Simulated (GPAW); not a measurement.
Crystal: Fe3Ge.

```xyz
4
Lattice="0.0000 2.8756 2.8756 2.8756 0.0000 2.8756 2.8756 2.8756 0.0000" Properties=species:S:1:pos:R:3 pbc="T T T"
Ge    0.0000    0.0000    0.0000
Fe    4.3134    4.3134    4.3134
Fe    1.4378    1.4378    1.4378
Fe    2.8756    2.8756    2.8756
```

The cell comes from a database or a generator and needn't be the stable form of this composition.

Base run:

- Program: GPAW 26.7.0
- Functional: PBEsol
- Potentials or basis: PAW data sets generated in the run's folder for this functional
- Cutoff: 600 eV
- Basis: pw
- k mesh: 8 × 8 × 8
- Occupations: fermi-dirac, width 0.05 eV
- Spin: collinear spin, ferromagnetic start
- Starting moments: [0.0, 3.0, 3.0, 3.0] μB
- Hubbard terms: Fe d U = 8 eV

Its results: pressure 31.3 GPa; net moment 9.62 μB per cell; site moments Ge -0.01; Fe +3.54, +3.09 μB.

**Question.** After a change of settings the same cell gave: pressure 24.3 GPa; net moment 9.30 μB per cell; site moments Ge -0.01; Fe +3.33, +3.03 μB. Which change was it?
A. hubbard terms from Fe d U = 8 eV to none
B. hubbard terms from Fe d U = 8 eV to Fe d U = 6 eV
C. hubbard terms from Fe d U = 8 eV to Fe d U = 1 eV
D. hubbard terms from Fe d U = 8 eV to none; band points from 80 to 100

**Answer.** B.

Caveats: the U is typed as a test and isn't derived for this compound; the pressure on the cell as given is tens of GPa (some runs).

Wall time of the runs with 4 atoms in the input: PBEsol+U band structure (6 runs), 4.3 to 4.6 min each; PBEsol band structure (2 runs), 4.4 to 5 min each. They ran on one thread of Arm Neoverse V1 or Arm Neoverse V2. Each time covers all that its run computed. The hosts were shared with other jobs, which can slow a run.
